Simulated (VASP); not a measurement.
CeO, 2 atoms in the cell. It takes space group Fm-3m (No. 225, cubic). The conventional cell has a = 4.966 Å, b = 4.966 Å, c = 4.966 Å, α = 90.00°, β = 90.00°, γ = 90.00°. Ce (site symmetry m-3m) has 6 O at 2.48 Å as nearest neighbours. O (site symmetry m-3m) is surrounded by 6 Ce at 2.48 Å. The cell comes from a database or a generator and needn't be the stable form of this composition.

```yaml
Program: VASP 6.6.1
Task: single point
Functional: PBE
Potentials_or_basis: VASP PAW PBE potentials, release 64 (Ce, O)
Cutoff: 520 eV
k_mesh: 9 × 9 × 9
Occupations: fermi-dirac, width 0.05 eV
Spin: collinear spin, ferromagnetic start
Starting_moments: "[2.5, 0.0] μB"
Further_INCAR_settings: ALGO = Fast; EDIFF = 1e-06
```

Potentials or basis: VASP PAW PBE potentials, release 64 (Ce, O).

Launch:

```bash
$ cat potpaw_PBE.64/Ce/POTCAR potpaw_PBE.64/O/POTCAR > POTCAR
$ mpirun -np 1 vasp_std > vasp.out
```

Hardware: 1 thread of Intel(R) Xeon(R) Platinum 8259CL CPU @ 2.50GHz (Skylake/Cascade Lake), with other jobs on the host.

Task: How long does it take, and how much memory?

Result: It took 2.7 min on 1 thread of Intel(R) Xeon(R) Platinum 8259CL CPU @ 2.50GHz (Skylake/Cascade Lake), on a shared host, peak memory 0.21 GiB. Counts: scf iterations 52, k points 35.
